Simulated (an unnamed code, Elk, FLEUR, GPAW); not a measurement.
## Sb: energy against volume and a worked fit

Symmetry: Im-3m, No. 229, cubic system. The conventional cell has a = 3.743 Å, b = 3.743 Å, c = 3.743 Å, α = 90.00°, β = 90.00°, γ = 90.00°. Sb (site symmetry m-3m) is surrounded by 8 Sb at 3.24 Å.

This isn't the form of Sb at room conditions, which is rhombohedral.

The cell was scaled at fixed shape and fractions and run with Elk, all-electron APW+lo, large basis; PBEsol, k mesh 10 × 10 × 10 on the cell of 1 atom, fermi-dirac occupations of 0.05 eV, no spin polarisation, no spin-orbit coupling. Energies are those that the program minimises, any entropy of the smearing included. For a metal such a mesh isn't converged to the digits shown.

```tsv
V (Å³/atom)	energy over the lowest row (meV/atom)
24.6403	22.230
25.1646	9.611
25.6889	?
26.2131	0.000
26.7374	2.099
27.2616	8.198
27.7859	17.845
```

Q: Fit the third-order Birch-Murnaghan form, give V0, B0 and B′, and predict the energy left open.

A: With y = (V0/V)^(2/3), E = E0 + (9 V0 B0/16) [(y - 1)³ B′ + (y - 1)² (6 - 4y)]. Least squares through the rows shown give V0 = 26.2198 Å³/atom, E0 = 0.022 meV, B0 = 67.38 GPa (1 eV/Å³ = 160.218 GPa) and B′ = 4.06, with a largest miss of 0.026 meV. At V = 25.6889 the form with these constants gives 2.362 meV; the run gave 2.389 meV an atom. Other set-ups at this level, from all their volumes (Å³/atom, GPa): FLEUR, all-electron, FLAPW: V0 26.216, B0 67.35; GPAW, PAW data sets generated for this functional: V0 26.081, B0 67.34; the unnamed code, all-electron LAPW, scalar-relativistic: V0 26.213, B0 67.37.

Wall times, where recorded: PBEsol equation of state in the unnamed code, 24 s on one thread of Arm Neoverse V2. Each time covers all that its run computed. The hosts were shared, so the times are rough. The unnamed code was a development build.
